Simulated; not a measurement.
# NiO (Fm-3m): a series of runs

One crystal, NiO, is run at these levels: LDA; tasks: single point, equation of state.

All numbers are computed with an electronic-structure code; they aren't measurements. Logs are shortened: lines on timing, memory, paths and dates and some standing lists are left out, and cuts for length are marked.

### 1 Starting point

The structure is cubic, space group Fm-3m (No. 225). Conventional cell: a = 4.172 Å, b = 4.172 Å, c = 4.172 Å, α = 90.00°, β = 90.00°, γ = 90.00°. Ni (site symmetry m-3m) has 6 O at 2.09 Å as nearest neighbours. O (site symmetry m-3m) is surrounded by 6 Ni at 2.09 Å.

### 2 Single point, LDA, collinear spin, ferromagnetic start, 8.53 Å³/atom (volume scaled by 0.94)

Input file input.yaml:

```yaml
crystal:
  lattice:
    - [0.0, 2.0433202721, 2.0433202721]
    - [2.0433202721, 0.0, 2.0433202721]
    - [2.0433202721, 2.0433202721, 0.0]
  atoms:
    - { symbol: Ni, position: [0.0, 0.0, 0.0], spin: 1.0 }
    - { symbol: O, position: [0.5, 0.5, 0.5] }
hamiltonian:
  xc: lda
  pseudopotentials: { kind: paw }
magnetization:
  spin_polarized: true
kpoints:
  mp_grid: { grid: [11, 11, 11] }
scf:
  occupations: { method: fermi_dirac, width: 0.05 }
output:
  forces: true
  stress: true
  eigenvalues: true
  write_density: true
  write_potential: true
  elf: true
  volumetric_format: npy
```

Potentials or basis: built-in PAW.

Started as:

```bash
> dft run input.yaml --threads 2 --pin off --max-ram 5120MiB --backend cpu --events-out ev --progress --plain --runs-dir out
```

What it wrote:

```text
Warning: RAYON_NUM_THREADS=2 ignored (pool sized by the plan → 2); use --threads N
Engine: dft, aarch64-unknown-linux-gnu
Pseudopotentials: kind: paw
Pseudopotential: Ni, paw, valence charge 18, recommended cutoff 420 eV (normal), Ni.paw
Pseudopotential: O, paw, valence charge 6, recommended cutoff 420 eV (normal), O.paw
Functional definition: SPW92
  exchange = slater_x
  correlation = pw_c
Crystal: 2 atoms, lattice volume = 17.062 Å³
Basis set: ecut = 420 eV, 331 PW (Γ)
Bands: 17, of which v1, the nominal top of the filled ones, is band 12 counted from 1 (11 counted from 0)
Symmetry: 48 space group operations
Space group: Fm-3m (ITA 225), of the structure as read, at distance tolerance 2.6e-5 Å
Magnetic group: BNS 225.116 (UNI 1618), of the structure as read, at distance tolerance 2.6e-5 Å
k-points: 56 of 1331
Non-local potential: Ni, projectors of the file, l = 0: 3, l = 1: 2, l = 2: 3, l = 3: 1
Non-local potential: O, projectors of the file, l = 0: 2, l = 1: 2, l = 2: 1
PAW form: soft (Blöchl's): semilocal exchange-correlation on the pseudo side does not see the compensation charge
PAW frozen core: Ni, regenerated for the run's functional, and the local potential with it (the file was generated under x = pbe(κ = 0.804, μ = 0.2195149727645171), c = pbe(β = 0.06672455060314922))
PAW frozen core: O, regenerated for the run's functional, and the local potential with it (the file was generated under x = pbe(κ = 0.804, μ = 0.2195149727645171), c = pbe(β = 0.06672455060314922))
PAW one-centre angular grid: Ni, 590 points (default); XC on 64 Gauss nodes
PAW one-centre angular grid: O, 110 points (default); XC on 64 Gauss nodes
Initial density: superposition of atomic densities (chi_scale 0.1, normalization cell, long waves kept (reshape's long-wave potential 0.00 eV rms))
Starting moments: Σ|m| = 1 μB on 1 of 2 sites
Initial wavefunctions: pseudopotential atomic-orbital guess
Functional: x = slater, c = lda
SCF iter   1: F=—  HF=-6325.681600 eV  |F-HF|=—  |Δ(HF+E_count)|=         —  Δρ=2.00e-1 (↑6.67e-2 ↓2.00e-1)  dr2=7.24e0  dr2_m=1.13e0  M=0.245 μB ∫|m|=0.245 μB  β_m=0.30  ethr=3.10e-3  ⟨swp⟩=5.4  Hψ=8289  notcnv=0
Mixer restart at iter 1: flushing history
preconditioner: auto → none  [metal: Δε(μ)=0.010 eV  Ē_g=14.456 eV  σ=0.050 eV  W_gap=0.05  n_scr=8 (ndim 8)  ℏωp=36.0 eV  f_vac=0.000  D(μ)=1.76/eV (n_scr^D=14)  sad-step TF]
SCF iter   2: F=—  HF=-6326.438619 eV  |F-HF|=—  |Δ(HF+E_count)|=   7.57e-1  Δρ=8.87e-2 (↑3.74e-2 ↓8.87e-2)  dr2=9.83e-1  dr2_m=3.88e-1  M=0.342 μB ∫|m|=0.342 μB  β_m=0.39  ethr=3.10e-3  ⟨swp⟩=3.4  Hψ=4810  notcnv=0  defer=13
SCF iter   3: F=—  HF=-6326.976697 eV  |F-HF|=—  |Δ(HF+E_count)|=   5.38e-1  Δρ=4.99e-2 (↑1.96e-2 ↓4.99e-2)  dr2=3.62e-1  dr2_m=1.23e-1  M=0.317 μB ∫|m|=0.317 μB  β_m=0.53  ethr=3.10e-3  ⟨swp⟩=2.0  Hψ=3300  notcnv=0  defer=7
SCF iter   4: F=—  HF=-6327.130818 eV  |F-HF|=—  |Δ(HF+E_count)|=   1.54e-1  Δρ=9.75e-3 (↑9.75e-3 ↓9.74e-3)  dr2=2.94e-2  dr2_m=1.73e-4  M=0.308 μB ∫|m|=0.308 μB  β_m=0.68  ethr=1.51e-3  ⟨swp⟩=2.7  Hψ=3126  notcnv=0  defer=7
SCF iter   5: F=—  HF=-6327.137489 eV  |F-HF|=—  |Δ(HF+E_count)|=   6.67e-3  Δρ=2.09e-3 (↑2.09e-3 ↓1.35e-3)  dr2=1.37e-3  dr2_m=3.46e-5  M=0.307 μB ∫|m|=0.307 μB  β_m=0.74  ethr=1.23e-4  ⟨swp⟩=2.0  Hψ=3807  notcnv=0  defer=6
SCF iter   6: F=—  HF=-6327.137948 eV  |F-HF|=—  |Δ(HF+E_count)|=   4.58e-4  Δρ=2.04e-3 (↑2.04e-3 ↓1.81e-3)  dr2=1.46e-3  dr2_m=7.25e-5  M=0.303 μB ∫|m|=0.304 μB  β_m=0.59  ethr=5.69e-6  ⟨swp⟩=2.0  Hψ=3258  notcnv=0  defer=6
SCF iter   7: F=—  HF=-6327.137560 eV  |F-HF|=—  |Δ(HF+E_count)|=   3.88e-4  Δρ=3.16e-4 (↑3.16e-4 ↓2.06e-4)  dr2=1.34e-5  dr2_m=5.34e-6  M=0.304 μB ∫|m|=0.304 μB  β_m=0.65  ethr=5.69e-6  ⟨swp⟩=2.2  Hψ=2536  notcnv=0  defer=6
SCF iter   8: F=—  HF=-6327.137557 eV  |F-HF|=—  |Δ(HF+E_count)|=   2.63e-6  Δρ=1.32e-4 (↑2.76e-5 ↓1.32e-4)  dr2=1.88e-6  dr2_m=7.54e-7  M=0.304 μB ∫|m|=0.304 μB  β_m=0.82  ethr=5.59e-8  ⟨swp⟩=2.1  Hψ=2781  notcnv=0  defer=6
SCF iter   9: F=—  HF=-6327.137557 eV  |F-HF|=—  |Δ(HF+E_count)|=   2.80e-7  Δρ=3.18e-5 (↑3.18e-5 ↓1.06e-5)  dr2=2.02e-7  dr2_m=2.02e-8  M=0.304 μB ∫|m|=0.304 μB  β_m=0.74  ethr=7.82e-9  ⟨swp⟩=2.2  Hψ=2609  notcnv=0  defer=6
SCF iter  10: F=—  HF=-6327.137557 eV  |F-HF|=—  |Δ(HF+E_count)|=   3.16e-8  Δρ=7.71e-6 (↑7.71e-6 ↓5.69e-6)  dr2=2.18e-8  dr2_m=4.39e-10  M=0.304 μB ∫|m|=0.304 μB  β_m=0.87  ethr=8.42e-10  ⟨swp⟩=1.6  Hψ=2151  notcnv=0  defer=6
SCF iter  11: F=-6327.137557 eV  HF=-6327.137557 eV  |F-HF|=1.43e-10  |Δ(HF+E_count)|=  5.16e-10  Δρ=9.27e-7 (↑2.43e-7 ↓9.27e-7)  dr2=1.72e-10  dr2_m=2.72e-11  M=0.304 μB ∫|m|=0.304 μB  ethr=9.09e-11  ⟨swp⟩=5.2  Hψ=9825  notcnv=0
SCF 1 converged in 11 iterations: F = -6327.137557 eV  dr2 = 1.72e-10
SCF converged after 11 iterations
Magnetization: 0.3037 μB (12.1518 up, 11.8482 down)
Absolute magnetization: 0.3039 μB (∫|ρ↑−ρ↓|, with the PAW one-centre terms)
Spin contamination: 0.0007 ħ² per cell (⟨S²⟩ above its minimum at these occupations)
Per-site moments (μB) at R_I (Å): [(0.24980014987537477, 0.8428696122412499), (0.04151370333706417, 0.8428696122412499)]
Free energy (F): -6327.137557 eV
Harris-Foulkes:  -6327.137557 eV  (|F-HF|=1.43e-10)
Internal energy: -6327.125132 eV  (E = F + TS)
E sigma→0 (E₀):  -6327.131345 eV
Entropy (-TS):   -0.012424 eV (-6.212 meV/atom)
Fermi energy:    15.378248 eV
--- Per-component energies (eV) ---
  E_band       = -299.658056
  E_kinetic    = 454.981501
  E_local      = -3893.722980  (includes V_loc(G=0)·N_el)
  E_nonlocal   = 697.735132
  E_hartree    = 1606.195315
  E_xc         = -155.443523
  E_vxc        = -200.578120  (∫ρ·V_xc dr)
  E_paw        = -1714.778010  (= ΣΔE_a)
  E_vpaw       = -570.467968  (= ΣTr[D̂ρ^β])
  E_aug_tail   = 0.003040  (compensation charges beyond the density's cutoff)
  E_ewald      = -3322.626649
  E_core_change = 0.531042  (= ΣΔE_core)
  E_smearing   = -0.012424  (= −TS)
  E_closure    = 0.000000  (closes the sum)
  Σ components = -6327.137557   (vs F -6327.137557, Δ=0.00e0)
--- Forces (eV/Å), atoms counted from 1 ---
  atom   1  Ni    -0.00000000     0.00000000     0.00000000
  atom   2  O      0.00000000    -0.00000000     0.00000000
  max |Σ_I F_I| component: 1.74e-29 eV/Å
--- Stress (GPa, compression-positive) ---
       -7.652424      -0.000000      -0.000000
       -0.000000      -7.652424       0.000000
        0.000000       0.000000      -7.652424
  P = ⅓ Tr σ = -7.6524 GPa (-76.524 kbar)
--- Band table (eV; the first three rows and the last of 112) ---
  k-point 0 ↑: bands = ["-87.1127", "-47.9404", "-47.9404", "-47.9404", "-5.5009", "11.9435", "11.9435", "11.9435", "13.2516", "13.2516", "13.2516", "13.4120", "13.4120", "17.3322", "33.2101", "34.7555", "34.7555"]
  k-point 1 ↑: bands = ["-87.1124", "-47.9440", "-47.9409", "-47.9409", "-5.3928", "11.2022", "11.4691", "11.4691", "13.3345", "13.3345", "13.4630", "13.9142", "13.9142", "17.8832", "31.5924", "34.4828", "34.4828"]
  k-point 2 ↑: bands = ["-87.1115", "-47.9537", "-47.9422", "-47.9422", "-5.0888", "9.8055", "10.7236", "10.7236", "13.5228", "13.5228", "13.7325", "14.7767", "14.7767", "19.0683", "29.3550", "33.3656", "33.3656"]
  k-point 55 ↓: bands = ["-86.8031", "-47.6770", "-47.6748", "-47.6624", "-3.6283", "8.5667", "8.6064", "9.3688", "14.0553", "14.3275", "14.7150", "14.8274", "15.5978", "24.4630", "26.1636", "26.2880", "29.8433"]
```

Run time: 2.2 s. Hardware: 2 threads of Arm Neoverse V1, shared host; peak memory 0.29 GiB.

Results:

- Free energy: -6327.1376 eV
- Pressure: -7.7 GPa
- Band gap on the k mesh: none (metal or under the smearing width)
- Net moment: 0.30 μB per cell
- Absolute moment: 0.30 μB per cell
- Site moments: Ni +0.25; O +0.04 μB

Caveat: the pressure holds a Pulay correction of +1.0 GPa for the finite cutoff; semilocal functionals often make such compounds metallic where correlation or magnetic order opens a gap, which also shifts bond lengths; the PAW data sets come from PBE, with cores solved anew for the run's functional, which leaves a small shift of forces and pressure.

### 3 Single point, LDA, collinear spin, ferromagnetic start, 8.71 Å³/atom (volume scaled by 0.96)

Input file input.yaml:

```yaml
crystal:
  lattice:
    - [0.0, 2.0577103256, 2.0577103256]
    - [2.0577103256, 0.0, 2.0577103256]
    - [2.0577103256, 2.0577103256, 0.0]
  atoms:
    - { symbol: Ni, position: [0.0, 0.0, 0.0], spin: 1.0 }
    - { symbol: O, position: [0.5, 0.5, 0.5] }
hamiltonian:
  xc: lda
  pseudopotentials: { kind: paw }
magnetization:
  spin_polarized: true
kpoints:
  mp_grid: { grid: [11, 11, 11] }
scf:
  occupations: { method: fermi_dirac, width: 0.05 }
output:
  forces: true
  stress: true
  eigenvalues: true
```

Potentials or basis: built-in PAW.

Started as:

```bash
> dft run input.yaml --threads 2 --pin off --max-ram 5120MiB --backend cpu --events-out ev --progress --plain --runs-dir out
```

Run time: 1.9 s. Hardware: 2 threads of Arm Neoverse V1, shared host; peak memory 0.29 GiB.

It converged, with:

```yaml
Free_energy: -6327.1151 eV
Pressure: -12.2 GPa
Band_gap_on_the_k_mesh: none (metal or under the smearing width)
Net_moment: 0.30 μB per cell
Absolute_moment: 0.30 μB per cell
Site_moments: Ni +0.25; O +0.04 μB
```

Caveat: the pressure holds a Pulay correction of +1.0 GPa for the finite cutoff; semilocal functionals often make such compounds metallic where correlation or magnetic order opens a gap, which also shifts bond lengths; the PAW data sets come from PBE, with cores solved anew for the run's functional, which leaves a small shift of forces and pressure.

### 4 Single point, LDA, collinear spin, ferromagnetic start, 8.89 Å³/atom (volume scaled by 0.98)

input.yaml, as its differences from that of step 3:

```diff
@@ -2,5 +2,5 @@
   lattice:
-    - [0.0, 2.0577103256, 2.0577103256]
-    - [2.0577103256, 0.0, 2.0577103256]
-    - [2.0577103256, 2.0577103256, 0.0]
+    - [0.0, 2.0719018797, 2.0719018797]
+    - [2.0719018797, 0.0, 2.0719018797]
+    - [2.0719018797, 2.0719018797, 0.0]
   atoms:
```

Started as:

```bash
> dft run input.yaml --threads 2 --pin off --max-ram 5120MiB --backend cpu --events-out ev --progress --plain --runs-dir out
```

It took 5 s on 2 threads of Arm Neoverse V1, shared host; peak memory 0.35 GiB.

The run converged. Its results:

```yaml
Free_energy: -6327.0827 eV
Pressure: -16.2 GPa
Band_gap_on_the_k_mesh: none (metal or under the smearing width)
Net_moment: 0.30 μB per cell
Absolute_moment: 0.30 μB per cell
Site_moments: Ni +0.25; O +0.04 μB
```

Caveat: the pressure holds a Pulay correction of +1.0 GPa for the finite cutoff; semilocal functionals often make such compounds metallic where correlation or magnetic order opens a gap, which also shifts bond lengths; the PAW data sets come from PBE, with cores solved anew for the run's functional, which leaves a small shift of forces and pressure.

### 5 Single point, LDA, collinear spin, ferromagnetic start, 9.08 Å³/atom

input.yaml, as its differences from that of step 4:

```diff
@@ -2,5 +2,5 @@
   lattice:
-    - [0.0, 2.0719018797, 2.0719018797]
-    - [2.0719018797, 0.0, 2.0719018797]
-    - [2.0719018797, 2.0719018797, 0.0]
+    - [0.0, 2.0859016414, 2.0859016414]
+    - [2.0859016414, 0.0, 2.0859016414]
+    - [2.0859016414, 2.0859016414, 0.0]
   atoms:
```

Started as:

```bash
> dft run input.yaml --threads 2 --pin off --max-ram 5120MiB --backend cpu --events-out ev --progress --plain --runs-dir out
```

Wall time 5.5 s (2 threads of Arm Neoverse V1, shared host); peak memory 0.36 GiB.

It converged, with:

- Free energy: -6327.0418 eV
- Pressure: -19.8 GPa
- Band gap on the k mesh: none (metal or under the smearing width)
- Net moment: 0.30 μB per cell
- Absolute moment: 0.30 μB per cell
- Site moments: Ni +0.25; O +0.04 μB

Caveat: the pressure holds a Pulay correction of +0.9 GPa for the finite cutoff; semilocal functionals often make such compounds metallic where correlation or magnetic order opens a gap, which also shifts bond lengths; the PAW data sets come from PBE, with cores solved anew for the run's functional, which leaves a small shift of forces and pressure.

### 6 Single point, LDA, collinear spin, ferromagnetic start, 9.26 Å³/atom (volume scaled by 1.02)

input.yaml, as its differences from that of step 5:

```diff
@@ -2,5 +2,5 @@
   lattice:
-    - [0.0, 2.0859016414, 2.0859016414]
-    - [2.0859016414, 0.0, 2.0859016414]
-    - [2.0859016414, 2.0859016414, 0.0]
+    - [0.0, 2.0997159621, 2.0997159621]
+    - [2.0997159621, 0.0, 2.0997159621]
+    - [2.0997159621, 2.0997159621, 0.0]
   atoms:
```

Potentials or basis: built-in PAW.

Started as:

```bash
> dft run input.yaml --threads 2 --pin off --max-ram 5120MiB --backend cpu --events-out ev --progress --plain --runs-dir out
```

It took 5.4 s on 2 threads of Arm Neoverse V1, shared host; peak memory 0.36 GiB.

Results (log left out):

- Free energy: -6326.9932 eV
- Pressure: -22.9 GPa
- Band gap on the k mesh: none (metal or under the smearing width)
- Net moment: 0.29 μB per cell
- Absolute moment: 0.30 μB per cell
- Site moments: Ni +0.25; O +0.04 μB

Caveat: the pressure holds a Pulay correction of +0.9 GPa for the finite cutoff; semilocal functionals often make such compounds metallic where correlation or magnetic order opens a gap, which also shifts bond lengths; the PAW data sets come from PBE, with cores solved anew for the run's functional, which leaves a small shift of forces and pressure.

### 7 Single point, LDA, collinear spin, ferromagnetic start, 9.44 Å³/atom (volume scaled by 1.04)

input.yaml, as its differences from that of step 6:

```diff
@@ -2,5 +2,5 @@
   lattice:
-    - [0.0, 2.0997159621, 2.0997159621]
-    - [2.0997159621, 0.0, 2.0997159621]
-    - [2.0997159621, 2.0997159621, 0.0]
+    - [0.0, 2.1133508634, 2.1133508634]
+    - [2.1133508634, 0.0, 2.1133508634]
+    - [2.1133508634, 2.1133508634, 0.0]
   atoms:
@@ -21 +21,5 @@
   eigenvalues: true
+  write_density: true
+  write_potential: true
+  elf: true
+  volumetric_format: npy
```

Started as:

```bash
> dft run input.yaml --threads 2 --pin off --max-ram 5120MiB --backend cpu --events-out ev --progress --plain --runs-dir out
```

It took 6.3 s on 2 threads of Arm Neoverse V1, shared host; peak memory 0.36 GiB.

It converged, with:

```
Free energy            : -6326.9381 eV
Pressure               : -25.7 GPa
Band gap on the k mesh : none (metal or under the smearing width)
Net moment             : 0.30 μB per cell
Absolute moment        : 0.30 μB per cell
Site moments           : Ni +0.25; O +0.04 μB
```

Caveat: the pressure holds a Pulay correction of +0.9 GPa for the finite cutoff; semilocal functionals often make such compounds metallic where correlation or magnetic order opens a gap, which also shifts bond lengths; the PAW data sets come from PBE, with cores solved anew for the run's functional, which leaves a small shift of forces and pressure.

### 8 Single point, LDA, collinear spin, ferromagnetic start, 9.62 Å³/atom (volume scaled by 1.06)

Input file input.yaml:

```yaml
crystal:
  lattice:
    - [0.0, 2.1268120599, 2.1268120599]
    - [2.1268120599, 0.0, 2.1268120599]
    - [2.1268120599, 2.1268120599, 0.0]
  atoms:
    - { symbol: Ni, position: [0.0, 0.0, 0.0], spin: 1.0 }
    - { symbol: O, position: [0.5, 0.5, 0.5] }
hamiltonian:
  xc: lda
  pseudopotentials: { kind: paw }
magnetization:
  spin_polarized: true
kpoints:
  mp_grid: { grid: [11, 11, 11] }
scf:
  occupations: { method: fermi_dirac, width: 0.05 }
output:
  forces: true
  stress: true
  eigenvalues: true
```

Started as:

```bash
> dft run input.yaml --threads 2 --pin off --max-ram 5120MiB --backend cpu --events-out ev --progress --plain --runs-dir out
```

Wall time 7 s (2 threads of Arm Neoverse V1, shared host); peak memory 0.37 GiB.

Results (log left out):

```
Free energy            : -6326.8770 eV
Pressure               : -28.1 GPa
Band gap on the k mesh : none (metal or under the smearing width)
Net moment             : 0.30 μB per cell
Absolute moment        : 0.30 μB per cell
Site moments           : Ni +0.25; O +0.04 μB
```

Caveat: the pressure holds a Pulay correction of +0.9 GPa for the finite cutoff; semilocal functionals often make such compounds metallic where correlation or magnetic order opens a gap, which also shifts bond lengths; the PAW data sets come from PBE, with cores solved anew for the run's functional, which leaves a small shift of forces and pressure.

### 9 Equation of state, LDA, collinear spin, ferromagnetic start

Potentials or basis: built-in PAW.

This step only gathers the single runs of the series.

What came out:

| Item | Value |
| --- | --- |
| Equilibrium volume | 8.27 Å³/atom (rough: see the caveat) |
| Bulk modulus | 267 GPa (rough) |

Energy against volume, from the lowest point:
| volume (Å³/atom) | energy (meV/atom) |
| --- | --- |
| 8.531 | 0.00 |
| 8.713 | 11.23 |
| 8.894 | 27.42 |
| 9.076 | 47.86 |
| 9.257 | 72.17 |
| 9.439 | 99.71 |
| 9.620 | 130.28 |

Caveat: the minimum lies near or beyond the end of the volumes run.
